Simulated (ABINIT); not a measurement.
## BiTe in ABINIT: the effect of target pressure

BiTe:

```
Bi Te
1.0
     0.00000    3.23500    3.23500
     3.23500    0.00000    3.23500
     3.23500    3.23500    0.00000
Bi Te
1 1
Cartesian
  0.0000 0.0000 0.0000
  3.2350 3.2350 3.2350
```

Alike in all runs:

```yaml
Program: ABINIT 10.8.3 (patched build)
Task: relaxation of cell and atoms
Functional: PBE
Potentials_or_basis: JTH PAW PBE v2.0
Cutoff: 599 eV
k_mesh: 7 × 7 × 7
Occupations: fermi-dirac, width 0.05 eV
Spin: no spin polarisation
```

Each run relaxes the cell or the atoms first.

```tsv
target pressure	relaxed volume (Å³/atom)
0 GPa	34.45
5 GPa	?
10 GPa	29.59
20 GPa	26.93
30 GPa	25.15
```

Problem. What does the run with target pressure 5 GPa give?

Solution. Relaxed volume 31.55 Å³/atom.

Worked out: In Murnaghan's law V^(-B') rises as a straight line in P. The other rows fit best with B' = 4.0, V0 = 34.46 Å³/atom and B0 = 48 GPa, which gives 31.57 Å³/atom at 5 GPa, against the run's 31.55.

Caveats: the volume moved by over 15 % (some runs).

Cost: 5 timed runs behind this (PBE cell relaxation; inputs of 2 atoms) needed 1.7 to 2.6 min of wall time each (median 2 min), on one thread of Arm Neoverse V2. Launch command: `abinit run.abi > log 2>&1`. The hosts were shared with other jobs.
